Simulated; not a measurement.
## MgTl: one input, then a changed one

Structure from Materials Project entry mp-11498 (possibly hypothetical), not relaxed further. The listed cell was then made from it by scaling, straining or moving an atom.

First run: DFT, PBE, PAW with the program's default frozen-core files, scalar-relativistic.

Command: `dft run input.yaml --threads 1 --pin off --max-ram 2048MiB --backend cpu --events-out ev --progress --plain --runs-dir out` The run took about 4.5 s on 1 thread of a shared machine.

```yaml
crystal:
  lattice:
    - [3.6133871017, 0.0, 0.0]
    - [0.0, 3.6133871017, 0.0]
    - [0.0, 0.0, 3.6133871017]
  atoms:
    - { symbol: Mg, position: [0.0, 0.0, 0.0] }
    - { symbol: Tl, position: [0.5, 0.5, 0.5] }
kpoints:
  mp_grid: { grid: [11, 11, 11] }
scf:
  occupations: { method: fermi_dirac, width: 0.08 }
hamiltonian:
  xc: pbe
  pseudopotentials: { kind: paw }
output:
  forces: true
  stress: true
  eigenvalues: true
  efg: { contact_densities: true }
```

Result: converged; pressure 2.62 GPa; 6 SCF iterations.

Spin–orbit coupling is left out, though it moves levels of the heavy atoms by tenths of an eV or more.

A second input differs as follows:

```diff
@@ -11,7 +11,9 @@
 scf:
   occupations: { method: fermi_dirac, width: 0.08 }
+  max_iter: 60
 hamiltonian:
   xc: pbe
   pseudopotentials: { kind: paw }
+  hubbard: { sites: [{ species: Tl, l: f, u_eff: 30.0 }] }
 output:
   forces: true
```

**Question.** What is wrong with it, and what does the program do?

**Answer.** The fault is a U on a shell that isn't there. The run refused before any iteration. The log ends:
```
Error: inconsistent input (hamiltonian.hubbard.sites[].l, hamiltonian.hubbard.sites[].shell): hamiltonian.hubbard: the Tl pseudopotential carries no l=3 pseudo-atomic shell — pick an l its table provides
```
